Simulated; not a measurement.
# LaF3 (I4/mmm): a single-point run

Aim: a sound single-point run of LaF3 (I4/mmm). The structure is shown as the input types it.

A COD entry behind a cell of this session may itself be a prediction, so a difference from it is no test against experiment.

Program: an electronic-structure code. Level of theory: DFT PBE, spin-orbit coupling, plane waves, PAW. These are calculated values, not measurements.

## (1) The structure to begin with

It takes space group I4/mmm (No. 139, tetragonal). The conventional cell has a = 2.720 Å, b = 2.720 Å, c = 4.677 Å, α = 90.00°, β = 90.00°, γ = 90.00°. La (site symmetry 4/mmm) has 12 F at 1.79 to 1.92 Å as nearest neighbours. F (site symmetry -4m2) is surrounded by 4 La at 1.79 Å and 4 F at 1.79 Å. F (site symmetry 4/mmm) is surrounded by 8 F at 1.79 Å and 4 La at 1.92 Å.

Coordinates:

```
CELL_PARAMETERS angstrom
-1.35996 1.35996 2.33847
1.35996 -1.35996 2.33847
1.35996 1.35996 -2.33847
ATOMIC_POSITIONS crystal
La 0.00000 0.00000 0.00000
F 0.25000 0.75000 0.50000
F 0.75000 0.25000 0.50000
F 0.50000 0.50000 0.00000
```

## (2) Input and run

Contents of input.yaml:

```yaml
crystal:
  lattice:
    - [-1.35995771, 1.35995771, 2.33846893]
    - [1.35995771, -1.35995771, 2.33846893]
    - [1.35995771, 1.35995771, -2.33846893]
  atoms:
    - { symbol: La, position: [0.0, 0.0, 0.0] }
    - { symbol: F, position: [0.25, 0.75, 0.5] }
    - { symbol: F, position: [0.75, 0.25, 0.5] }
    - { symbol: F, position: [0.5, 0.5, 0.0] }
basis:
  ecutwfc: 420
  ecutrho_ratio: 4
kpoints:
  mp_grid: { grid: [8, 8, 8] }
hamiltonian:
  xc: pbe
scf:
  occupations: { method: gaussian, width: 0.05 }
  max_iter: 75
output:
  forces: true
  stress: true
magnetization:
  noncollinear: true
  spin_orbit: true
```

Command:

```sh
> dft run input.yaml --threads 4 --pin off --max-ram 8192MiB --backend cpu --events-out ev --progress --plain --runs-dir out
```

**Question.** How will this run end, and is anything wrong with its input?

The program finished normally. It gives a pressure of 1407 GPa, which is large; a structure far from rest gives such values too, whatever the setting.

All distances are much too short, so cores begin to overlap. The shortest distance in the input is 1.79 Å, between atoms 1 (La) and 2 (F).

The cure: restore the intended size.

Of two timed runs behind this (inputs of 4 atoms), the shorter took 2.8 s of wall time and the longer 40 s, on 4 threads of Intel Xeon Platinum 8488C (Sapphire Rapids). The hosts were shared with other jobs. The program was a development build.
